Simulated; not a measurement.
**Nb2Cl10: crystal against free molecules**

The calculation used an electronic-structure code, DFT PBE+D3(BJ), scalar-relativistic, plane waves, PAW.

Settings: cutoff 420 eV, Γ-centred mesh 2×2×4 on the computed 36-atom cell, Gaussian smearing of 0.02 eV; no spin polarisation.

The relaxed primitive cell holds 3 Nb2Cl10 (symmetry kept; residual pressure 0.00 GPa). Each molecule is also computed alone in a box with 9 Å or more between images, first as cut from the crystal, then relaxed.

```cif
data_structure
_symmetry_space_group_name_H-M 'P 1'
_symmetry_Int_Tables_number 1
_cell_length_a 12.8413
_cell_length_b 12.8413
_cell_length_c 5.8469
_cell_angle_alpha 90.369
_cell_angle_beta 90.369
_cell_angle_gamma 88.132
_cell_volume 963.59
loop_
_atom_site_label
_atom_site_type_symbol
_atom_site_fract_x
_atom_site_fract_y
_atom_site_fract_z
_atom_site_occupancy
Nb1 Nb 0.88927 0.11073 0.00000 1
Nb2 Nb 0.11073 0.88927 0.00000 1
Nb3 Nb 0.22245 0.44401 0.51480 1
Nb4 Nb 0.55599 0.77755 0.48520 1
Nb5 Nb 0.77755 0.55599 0.48520 1
Nb6 Nb 0.44401 0.22245 0.51480 1
Cl1 Cl 0.00405 0.19870 0.77182 1
Cl2 Cl 0.80130 0.99595 0.22818 1
Cl3 Cl 0.99595 0.80130 0.22818 1
Cl4 Cl 0.19870 0.00405 0.77182 1
Cl5 Cl 0.05175 0.05175 0.22732 1
Cl6 Cl 0.94825 0.94825 0.77268 1
Cl7 Cl 0.19803 0.58004 0.27115 1
Cl8 Cl 0.41996 0.80197 0.72885 1
Cl9 Cl 0.80197 0.41996 0.72885 1
Cl10 Cl 0.58004 0.19803 0.27115 1
Cl11 Cl 0.38501 0.38501 0.29097 1
Cl12 Cl 0.61499 0.61499 0.70903 1
Cl13 Cl 0.33706 0.53217 0.74885 1
Cl14 Cl 0.46783 0.66294 0.25115 1
Cl15 Cl 0.66294 0.46783 0.25115 1
Cl16 Cl 0.53217 0.33706 0.74885 1
Cl17 Cl 0.28164 0.28164 0.73924 1
Cl18 Cl 0.71836 0.71836 0.26076 1
Cl19 Cl 0.86472 0.24714 0.24550 1
Cl20 Cl 0.75286 0.13528 0.75450 1
Cl21 Cl 0.13528 0.75286 0.75450 1
Cl22 Cl 0.24714 0.86472 0.24550 1
Cl23 Cl 0.08624 0.46847 0.75795 1
Cl24 Cl 0.53153 0.91376 0.24205 1
Cl25 Cl 0.91376 0.53153 0.24205 1
Cl26 Cl 0.46847 0.08624 0.75795 1
Cl27 Cl 0.13445 0.32906 0.28134 1
Cl28 Cl 0.67094 0.86555 0.71866 1
Cl29 Cl 0.86555 0.67094 0.71866 1
Cl30 Cl 0.32906 0.13445 0.28134 1
```

Q: What is the lattice energy?

A: -1.251 eV (-120.7 kJ/mol) a molecule against the relaxed free molecules, without zero-point or thermal terms. Free molecules keep the site symmetry that they have in the crystal, and one conformer stands for all of a formula. The molecules are strained by 0.005 eV each in the crystal, which takes 321.2 Å³ a molecule. The gap on the mesh is 2.19 eV in the crystal and 2.42 eV between the free molecule's highest filled and lowest empty level.

Cost: 3 runs of about 24 core-minutes in all, on Arm Neoverse V1 (shared hosts).